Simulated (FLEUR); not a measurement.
# Cu2O (Cuprite) (Pn-3m) in FLEUR: a series of runs

One crystal, Cu2O (Cuprite), is run at these levels: SCAN; tasks: band structure, equation of state.

Program: FLEUR MaX-R8.1 (later development tree). These are calculated values, not measurements. Logs are shortened: lines on timing, memory, paths and dates and some standing lists are left out, and cuts for length are marked.

**The experiment to reproduce.**

“Importance of surface oxygen vacancies for ultrafast hot carrier relaxation and transport in Cu2O”, 2021, arxiv:2103.03167 quotes, for a bulk crystal of Cu2O: band gap 2.17 eV (direct).

“Phonons, Nature of Bonding and Their Relation to Anomalous Thermal Expansion Behavior of M2O (M=Au, Ag, Cu)”, 2013, arxiv:1311.4701 quotes, for a bulk crystal of Cu2O: bulk modulus 112 GPa.

The results are compared with them further down.

### 1 The crystal as given

The structure is cubic, space group Pn-3m (No. 224). The conventional cell has a = 4.260 Å, b = 4.260 Å, c = 4.260 Å, α = 90.00°, β = 90.00°, γ = 90.00°. Cu (site symmetry -3m) has 2 O at 1.84 Å as nearest neighbours. O (site symmetry -43m) is surrounded by 4 Cu at 1.84 Å.

### 2 Band structure, SCAN

File inp.xml:

```xml
<?xml version="1.0" encoding="UTF-8" standalone="no"?>
<fleurInput fleurInputVersion="0.39">
   <comment>
      Cu2O                                                                                                
   </comment>
   <calculationSetup>
      <cutoffs Kmax="5.36" Gmax="16.6" GmaxXC="16.6" numbands="0"/>
      <scfLoop itmax="60" minDistance="0.00001" maxIterBroyd="15" imix="Anderson" alpha="0.05" precondParam="0.0" spinf="2.0" sdNocoIR="T"/>
      <coreElectrons ctail="F" frcor="F" kcrel="0" coretail_lmax="0"/>
      <xcFunctional name="LibXC" relativisticCorrections="F">
         <LibXCName exchange="mgga_x_scan" correlation="mgga_c_scan"/>
         <AuxGGA exchange="117" correlation="130"/>
      </xcFunctional>
      <magnetism jspins="1"/>
      <soc l_soc="F" theta="0.0" phi="0.0" spav="F"/>
      <expertModes spex="0" secvar="F"/>
      <geometryOptimization l_f="F" forcealpha="1.0" forcemix="BFGS" epsdisp="0.00001" epsforce="0.00001"/>
      <ldaU l_linMix="F" mixParam="0.05" spinf="1.0"/>
   </calculationSetup>
   <cell>
      <bzIntegration valenceElectrons="88.0" mode="hist" fermiSmearingEnergy="0.00183747">
         <kPointListSelection listName="default-1"/>
         <!-- k-points included here -->
         <xi:include xmlns:xi="http://www.w3.org/2001/XInclude" href="kpts.xml"> </xi:include>
[... 38 lines left out ...]
         <lo type="SCLO" l="1" n="2" eDeriv="2"/>
         <lo type="SCLO" l="2" n="3" eDeriv="2"/>
      </species>
   </atomSpecies>
   <atomGroups>
      <atomGroup species="Copper (Cu)">
         <relPos label="                   1">1.000/2.000 .0000000000 1.000/2.000</relPos>
         <relPos label="                   2">1.000/2.000 1.000/2.000 .0000000000</relPos>
         <relPos label="                   3">.0000000000 1.000/2.000 1.000/2.000</relPos>
         <relPos label="                   4">.0000000000 .0000000000 .0000000000</relPos>
         <force calculate="T" relaxXYZ="TTT"/>
      </atomGroup>
      <atomGroup species="Oxygen (O)">
         <relPos label="                   5">1.000/4.000 1.000/4.000 1.000/4.000</relPos>
         <relPos label="                   6">-1.000/4.000 -1.000/4.000 -1.000/4.000</relPos>
         <force calculate="T" relaxXYZ="TTT"/>
      </atomGroup>
   </atomGroups>
   <output dos="F" band="F" slice="F">
      <checks vchk="F" cdinf="F"/>
      <bandDOS minEnergy="-.5*Htr" maxEnergy="0.5*Htr" sigma="0.015" storeEVData="T"/>
      <vacuumDOS vacdos="F" integ="F" star="F" nstars="0" locx1="0.0" locy1="0.0" locx2="0.0" locy2="0.0" nstm="0" tworkf="0.0"/>
      <unfoldingBand unfoldBand="F" supercellX="1" supercellY="1" supercellZ="1"/>
      <plotting iplot="0" polar="F">
         <plot TwoD="T" vec1="  1.0  0.0  0.0" vec2="  0.0  1.0  0.0" vec3="  0.0  0.0  1.0" zero="  0.0  0.0  0.0" file="plot"/>
      </plotting>
      <chargeDensitySlicing numkpt="0" minEigenval="0.0" maxEigenval="0.0" nnne="0" pallst="F"/>
      <specialOutput eonly="F"/>
      <moessbauerParams electricFieldGradient="T" isomerShift="T" coreHyperfine="T" valenceHyperfine="T"/>
      <magneticCircularDichroism mcd="F" energyLo="-10.0" energyUp="0.0"/>
   </output>
  <!-- We include the file relax.xml here to enable relaxations (see documentation) -->
  <xi:include xmlns:xi="http://www.w3.org/2001/XInclude" href="relax.xml"> <xi:fallback/> </xi:include>
</fleurInput>
```

File crystal.txt:

```
Cu2O
&input cartesian=F /
4.2600000000  0.0000000000  0.0000000000
0.0000000000  4.2600000000  0.0000000000
0.0000000000  0.0000000000  4.2600000000
1.8897261246
1.0 1.0 1.0

6
29 0.7500000000  0.2500000000  0.7500000000
29 0.7500000000  0.7500000000  0.2500000000
29 0.2500000000  0.7500000000  0.7500000000
29 0.2500000000  0.2500000000  0.2500000000
8 0.5000000000  0.5000000000  0.5000000000
8 0.0000000000  0.0000000000  0.0000000000

&kpt div1=6 div2=6 div3=6 gamma=T /
```

File inp.xml (bands):

```
<?xml version="1.0" encoding="UTF-8" standalone="no"?>
<fleurInput fleurInputVersion="0.39">
   <comment>
      Cu2O                                                                                                
   </comment>
   <calculationSetup>
      <cutoffs Kmax="5.36" Gmax="16.6" GmaxXC="16.6" numbands="0"/>
      <scfLoop itmax="60" minDistance="0.00001" maxIterBroyd="15" imix="Anderson" alpha="0.05" precondParam="0.0" spinf="2.0" sdNocoIR="T"/>
      <coreElectrons ctail="F" frcor="F" kcrel="0" coretail_lmax="0"/>
      <xcFunctional name="LibXC" relativisticCorrections="F">
         <LibXCName exchange="mgga_x_scan" correlation="mgga_c_scan"/>
         <AuxGGA exchange="117" correlation="130"/>
      </xcFunctional>
      <magnetism jspins="1"/>
      <soc l_soc="F" theta="0.0" phi="0.0" spav="F"/>
      <expertModes spex="0" secvar="F"/>
      <geometryOptimization l_f="F" forcealpha="1.0" forcemix="BFGS" epsdisp="0.00001" epsforce="0.00001"/>
      <ldaU l_linMix="F" mixParam="0.05" spinf="1.0"/>
   </calculationSetup>
   <cell>
      <bzIntegration valenceElectrons="88.0" mode="hist" fermiSmearingEnergy="0.00183747">
         <kPointListSelection listName="path-1"/>
         <!-- k-points included here -->
         <xi:include xmlns:xi="http://www.w3.org/2001/XInclude" href="kpts.xml"> </xi:include>
[... 38 lines left out ...]
         <lo type="SCLO" l="1" n="2" eDeriv="2"/>
         <lo type="SCLO" l="2" n="3" eDeriv="2"/>
      </species>
   </atomSpecies>
   <atomGroups>
      <atomGroup species="Copper (Cu)">
         <relPos label="                   1">1.000/2.000 .0000000000 1.000/2.000</relPos>
         <relPos label="                   2">1.000/2.000 1.000/2.000 .0000000000</relPos>
         <relPos label="                   3">.0000000000 1.000/2.000 1.000/2.000</relPos>
         <relPos label="                   4">.0000000000 .0000000000 .0000000000</relPos>
         <force calculate="T" relaxXYZ="TTT"/>
      </atomGroup>
      <atomGroup species="Oxygen (O)">
         <relPos label="                   5">1.000/4.000 1.000/4.000 1.000/4.000</relPos>
         <relPos label="                   6">-1.000/4.000 -1.000/4.000 -1.000/4.000</relPos>
         <force calculate="T" relaxXYZ="TTT"/>
      </atomGroup>
   </atomGroups>
   <output dos="F" band="T" slice="F">
      <checks vchk="F" cdinf="F"/>
      <bandDOS minEnergy="-.5*Htr" maxEnergy="0.5*Htr" sigma="0.015" storeEVData="T"/>
      <vacuumDOS vacdos="F" integ="F" star="F" nstars="0" locx1="0.0" locy1="0.0" locx2="0.0" locy2="0.0" nstm="0" tworkf="0.0"/>
      <unfoldingBand unfoldBand="F" supercellX="1" supercellY="1" supercellZ="1"/>
      <plotting iplot="0" polar="F">
         <plot TwoD="T" vec1="  1.0  0.0  0.0" vec2="  0.0  1.0  0.0" vec3="  0.0  0.0  1.0" zero="  0.0  0.0  0.0" file="plot"/>
      </plotting>
      <chargeDensitySlicing numkpt="0" minEigenval="0.0" maxEigenval="0.0" nnne="0" pallst="F"/>
      <specialOutput eonly="F"/>
      <moessbauerParams electricFieldGradient="T" isomerShift="T" coreHyperfine="T" valenceHyperfine="T"/>
      <magneticCircularDichroism mcd="F" energyLo="-10.0" energyUp="0.0"/>
   </output>
  <!-- We include the file relax.xml here to enable relaxations (see documentation) -->
  <xi:include xmlns:xi="http://www.w3.org/2001/XInclude" href="relax.xml"> <xi:fallback/> </xi:include>
</fleurInput>
```

Potentials or basis: all-electron, FLAPW.

Command:

```console
$ inpgen -f crystal.txt -profile fastHighL
$ # inp.xml edited to the form shown
$ fleur_MPI
$ fleur_MPI   # second run, on inp.xml (bands)
```

What it wrote:

```text
Welcome to FLEUR        (www.flapw.de)
      MaX-Release 8.1          (www.max-centre.eu)
 func_ids         267         263         267         263
 MetaGGA potential functional detected - V_tau will be computed
 Auxiliary Potential for radial basis: exchange=         117  correlation=         130
The functional 'SCAN exchange of Sun, Ruzsinszky, and Perdew' is an exchange functional, it belongs to the 'MGGA' family and is defined in the reference(s):
[1] J. Sun, A. Ruzsinszky, and J. P. Perdew.,  Phys. Rev. Lett. 115, 036402 (2015)
The functional 'SCAN correlation of Sun, Ruzsinszky, and Perdew' is a correlation functional, it belongs to the 'MGGA' family and is defined in the reference(s):
[1] J. Sun, A. Ruzsinszky, and J. P. Perdew.,  Phys. Rev. Lett. 115, 036402 (2015)
 Using same functional for VXC and EXC

 ========== k-point set info ==========
 Selected k-point list: default-1
 k-point list type: mesh
 6 x 6 x 6
 Number of k points: 20

 ------------Calculation Setup---------------------------
 Number of MPI-tasks      :            1
 Number of PE/node        :            1
 Number of OMP-threads    :            1
 Most efficient MPI parallelization for:
           1           2           4           5          10          20
 Additional eigenvalue parallelization possible
 Number of basis functions:         1586
 Approximate size of matrices (H+S) per k-point:         0.037 GB
 --------------------------------------------------------
The functional 'Hammer, Hansen, and Norskov' is an exchange functional, it belongs to the 'GGA' family and is defined in the reference(s):
[1] B. Hammer, L. B. Hansen, and J. K. Nørskov.,  Phys. Rev. B 59, 7413 (1999)
The functional 'Perdew, Burke & Ernzerhof' is a correlation functional, it belongs to the 'GGA' family and is defined in the reference(s):
[1] J. P. Perdew, K. Burke, and M. Ernzerhof.,  Phys. Rev. Lett. 77, 3865 (1996)
[2] J. P. Perdew, K. Burke, and M. Ernzerhof.,  Phys. Rev. Lett. 78, 1396 (1997)
 Using same functional for VXC and EXC
 Using auxiliary GGA potential for the first iteration of MetaGGA calculation.
 Reset of history
 Reset of history
 Iteration:     1   Distance:      39.49467900 me/bohr^3
The functional 'Hammer, Hansen, and Norskov' is an exchange functional, it belongs to the 'GGA' family and is defined in the reference(s):
[1] B. Hammer, L. B. Hansen, and J. K. Nørskov.,  Phys. Rev. B 59, 7413 (1999)
The functional 'Perdew, Burke & Ernzerhof' is a correlation functional, it belongs to the 'GGA' family and is defined in the reference(s):
[1] J. P. Perdew, K. Burke, and M. Ernzerhof.,  Phys. Rev. Lett. 77, 3865 (1996)
[2] J. P. Perdew, K. Burke, and M. Ernzerhof.,  Phys. Rev. Lett. 78, 1396 (1997)
 Using same functional for VXC and EXC
 Iteration:     2   Distance:      29.93220438 me/bohr^3
The functional 'Hammer, Hansen, and Norskov' is an exchange functional, it belongs to the 'GGA' family and is defined in the reference(s):
[1] B. Hammer, L. B. Hansen, and J. K. Nørskov.,  Phys. Rev. B 59, 7413 (1999)
The functional 'Perdew, Burke & Ernzerhof' is a correlation functional, it belongs to the 'GGA' family and is defined in the reference(s):
[1] J. P. Perdew, K. Burke, and M. Ernzerhof.,  Phys. Rev. Lett. 77, 3865 (1996)
[2] J. P. Perdew, K. Burke, and M. Ernzerhof.,  Phys. Rev. Lett. 78, 1396 (1997)
 Using same functional for VXC and EXC
 Iteration:     3   Distance:      26.57126684 me/bohr^3
The functional 'Hammer, Hansen, and Norskov' is an exchange functional, it belongs to the 'GGA' family and is defined in the reference(s):
[1] B. Hammer, L. B. Hansen, and J. K. Nørskov.,  Phys. Rev. B 59, 7413 (1999)
The functional 'Perdew, Burke & Ernzerhof' is a correlation functional, it belongs to the 'GGA' family and is defined in the reference(s):
[1] J. P. Perdew, K. Burke, and M. Ernzerhof.,  Phys. Rev. Lett. 77, 3865 (1996)
[2] J. P. Perdew, K. Burke, and M. Ernzerhof.,  Phys. Rev. Lett. 78, 1396 (1997)
 Using same functional for VXC and EXC
 Iteration:     4   Distance:      17.40348123 me/bohr^3
The functional 'Hammer, Hansen, and Norskov' is an exchange functional, it belongs to the 'GGA' family and is defined in the reference(s):
[1] B. Hammer, L. B. Hansen, and J. K. Nørskov.,  Phys. Rev. B 59, 7413 (1999)
The functional 'Perdew, Burke & Ernzerhof' is a correlation functional, it belongs to the 'GGA' family and is defined in the reference(s):
[1] J. P. Perdew, K. Burke, and M. Ernzerhof.,  Phys. Rev. Lett. 77, 3865 (1996)
[2] J. P. Perdew, K. Burke, and M. Ernzerhof.,  Phys. Rev. Lett. 78, 1396 (1997)
 Using same functional for VXC and EXC
 Iteration:     5   Distance:      11.15082278 me/bohr^3
The functional 'Hammer, Hansen, and Norskov' is an exchange functional, it belongs to the 'GGA' family and is defined in the reference(s):
[1] B. Hammer, L. B. Hansen, and J. K. Nørskov.,  Phys. Rev. B 59, 7413 (1999)
The functional 'Perdew, Burke & Ernzerhof' is a correlation functional, it belongs to the 'GGA' family and is defined in the reference(s):
[1] J. P. Perdew, K. Burke, and M. Ernzerhof.,  Phys. Rev. Lett. 77, 3865 (1996)
[2] J. P. Perdew, K. Burke, and M. Ernzerhof.,  Phys. Rev. Lett. 78, 1396 (1997)
 Using same functional for VXC and EXC
 Iteration:     6   Distance:       7.61486482 me/bohr^3
The functional 'Hammer, Hansen, and Norskov' is an exchange functional, it belongs to the 'GGA' family and is defined in the reference(s):
[1] B. Hammer, L. B. Hansen, and J. K. Nørskov.,  Phys. Rev. B 59, 7413 (1999)
The functional 'Perdew, Burke & Ernzerhof' is a correlation functional, it belongs to the 'GGA' family and is defined in the reference(s):
[1] J. P. Perdew, K. Burke, and M. Ernzerhof.,  Phys. Rev. Lett. 77, 3865 (1996)
[2] J. P. Perdew, K. Burke, and M. Ernzerhof.,  Phys. Rev. Lett. 78, 1396 (1997)
 Using same functional for VXC and EXC
[... 68 lines left out ...]
[2] J. P. Perdew, K. Burke, and M. Ernzerhof.,  Phys. Rev. Lett. 78, 1396 (1997)
 Using same functional for VXC and EXC
 Iteration:    17   Distance:       0.00034527 me/bohr^3
The functional 'Hammer, Hansen, and Norskov' is an exchange functional, it belongs to the 'GGA' family and is defined in the reference(s):
[1] B. Hammer, L. B. Hansen, and J. K. Nørskov.,  Phys. Rev. B 59, 7413 (1999)
The functional 'Perdew, Burke & Ernzerhof' is a correlation functional, it belongs to the 'GGA' family and is defined in the reference(s):
[1] J. P. Perdew, K. Burke, and M. Ernzerhof.,  Phys. Rev. Lett. 77, 3865 (1996)
[2] J. P. Perdew, K. Burke, and M. Ernzerhof.,  Phys. Rev. Lett. 78, 1396 (1997)
 Using same functional for VXC and EXC
 Iteration:    18   Distance:       0.00013258 me/bohr^3
The functional 'Hammer, Hansen, and Norskov' is an exchange functional, it belongs to the 'GGA' family and is defined in the reference(s):
[1] B. Hammer, L. B. Hansen, and J. K. Nørskov.,  Phys. Rev. B 59, 7413 (1999)
The functional 'Perdew, Burke & Ernzerhof' is a correlation functional, it belongs to the 'GGA' family and is defined in the reference(s):
[1] J. P. Perdew, K. Burke, and M. Ernzerhof.,  Phys. Rev. Lett. 77, 3865 (1996)
[2] J. P. Perdew, K. Burke, and M. Ernzerhof.,  Phys. Rev. Lett. 78, 1396 (1997)
 Using same functional for VXC and EXC
 Iteration:    19   Distance:       0.00008474 me/bohr^3
The functional 'Hammer, Hansen, and Norskov' is an exchange functional, it belongs to the 'GGA' family and is defined in the reference(s):
[1] B. Hammer, L. B. Hansen, and J. K. Nørskov.,  Phys. Rev. B 59, 7413 (1999)
The functional 'Perdew, Burke & Ernzerhof' is a correlation functional, it belongs to the 'GGA' family and is defined in the reference(s):
[1] J. P. Perdew, K. Burke, and M. Ernzerhof.,  Phys. Rev. Lett. 77, 3865 (1996)
[2] J. P. Perdew, K. Burke, and M. Ernzerhof.,  Phys. Rev. Lett. 78, 1396 (1997)
 Using same functional for VXC and EXC
 Iteration:    20   Distance:       0.00001257 me/bohr^3
The functional 'Hammer, Hansen, and Norskov' is an exchange functional, it belongs to the 'GGA' family and is defined in the reference(s):
[1] B. Hammer, L. B. Hansen, and J. K. Nørskov.,  Phys. Rev. B 59, 7413 (1999)
The functional 'Perdew, Burke & Ernzerhof' is a correlation functional, it belongs to the 'GGA' family and is defined in the reference(s):
[1] J. P. Perdew, K. Burke, and M. Ernzerhof.,  Phys. Rev. Lett. 77, 3865 (1996)
[2] J. P. Perdew, K. Burke, and M. Ernzerhof.,  Phys. Rev. Lett. 78, 1396 (1997)
 Using same functional for VXC and EXC
 Iteration:    21   Distance:       0.00000729 me/bohr^3

 ********************************************************************
 Run finished successfully
 Stop message:
   all done
 ********************************************************************
```

It took 8.3 min on 1 thread of Arm Neoverse V2, shared host; peak memory 0.15 GiB.

What came out:

```yaml
Free_energy: -184274.0993 eV
Band_gap_on_the_k_mesh: 0.79 eV, direct
Band_gap_along_the_path: 0.79 eV, direct
Valence_electrons_inside_the_program's_atomic_spheres: Cu 16.97; O 4.54 (radii Cu 1.83, O 1.4 bohr)
```

Levels at the corners of the path, in eV from the valence-band top:
```csv
point,band 40,band 41,band 42,band 43,band 44,band 45,band 46,band 47,band 48,band 49
Γ,-1.64,-1.64,0.00,0.00,0.00,0.79,1.44,1.44,8.38,8.38
X,-1.76,-1.32,-1.32,-0.36,-0.36,2.52,2.52,4.48,4.48,7.79
M,-1.58,-1.33,-1.33,-0.65,-0.65,2.17,2.17,4.13,4.13,7.15
Γ,-1.64,-1.64,0.00,0.00,0.00,0.79,1.44,1.44,8.38,8.38
R,-1.69,-0.87,-0.61,-0.61,-0.61,2.68,2.68,2.68,5.21,5.21
X,-1.76,-1.32,-1.32,-0.36,-0.36,2.52,2.52,4.48,4.48,7.79
M,-1.58,-1.33,-1.33,-0.65,-0.65,2.17,2.17,4.13,4.13,7.15
R,-1.69,-0.87,-0.61,-0.61,-0.61,2.68,2.68,2.68,5.21,5.21
```

Core levels (eV from the Fermi level):
```
atom                                                    levels
1 Cu  1s1/2 -8846.8, 2s1/2 -1059.4, 2p1/2 -927.4, 2p3/2 -906.9
2 Cu  1s1/2 -8846.8, 2s1/2 -1059.4, 2p1/2 -927.4, 2p3/2 -906.9
3 Cu  1s1/2 -8846.8, 2s1/2 -1059.4, 2p1/2 -927.4, 2p3/2 -906.9
4 Cu  1s1/2 -8846.8, 2s1/2 -1059.4, 2p1/2 -927.4, 2p3/2 -906.9
 5 O                                              1s1/2 -507.5
 6 O                                              1s1/2 -507.5
```

Caveat: the meta-GGA is that of a development version, with a GGA for the radial functions and cores and without core tails.

(Continued in part 2 of 2.)
